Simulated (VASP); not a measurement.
The system is Cu2O (Cuprite).

```
Cu O
1.0
     4.26000    0.00000    0.00000
     0.00000    4.26000    0.00000
     0.00000    0.00000    4.26000
Cu O
4 2
Direct
  0.75000 0.25000 0.75000
  0.75000 0.75000 0.25000
  0.25000 0.75000 0.75000
  0.25000 0.25000 0.25000
  0.50000 0.50000 0.50000
  0.00000 0.00000 0.00000
```

* Program: VASP 6.6.1
* Task: relaxation of cell and atoms
* Functional: PBEsol
* Dispersion: D3
* Potentials or basis: VASP PAW PBE potentials, release 64 (Cu, O)
* Cutoff: 600 eV
* k mesh: 6 × 6 × 6
* Occupations: fermi-dirac, width 0.05 eV
* Spin: no spin polarisation

At the start: pressure -4.7 GPa; volume 12.88 Å³/atom.

Problem. How do energy, volume and symmetry change on relaxing?

Solution. Over 3 steps the energy falls by 7.5 meV/atom and the volume is 12.39 Å³/atom (-3.8 %); space group Pn-3m (No. 224, to 0.05 Å).

Step by step:
```csv
step,energy change (eV),largest force (eV/Å),pressure (GPa),volume (Å³)
1,0.0000,0.0000,-4.71,77.31
2,-0.0366,0.0000,2.30,73.14
3,-0.0452,0.0000,0.01,74.36
```

Final structure:
```xyz
6
Lattice="4.2051 0.0000 0.0000 0.0000 4.2051 0.0000 0.0000 0.0000 4.2051" Properties=species:S:1:pos:R:3 pbc="T T T"
Cu    3.1538    1.0513    3.1538
Cu    3.1538    3.1538    1.0513
Cu    1.0513    3.1538    3.1538
Cu    1.0513    1.0513    1.0513
O     2.1025    2.1025    2.1025
O     0.0000    0.0000    0.0000
```

Caveat: the PAW data sets were made with another functional, which shifts forces and pressure a little.

Run time: the PBEsol+D3 cell relaxation behind this (6 atoms in its input) needed 2 min of wall time on one MPI rank of Intel Xeon Platinum 8488C (Sapphire Rapids). Command: `mpirun -np 1 vasp_std > vasp.out`. The host was shared with other jobs.
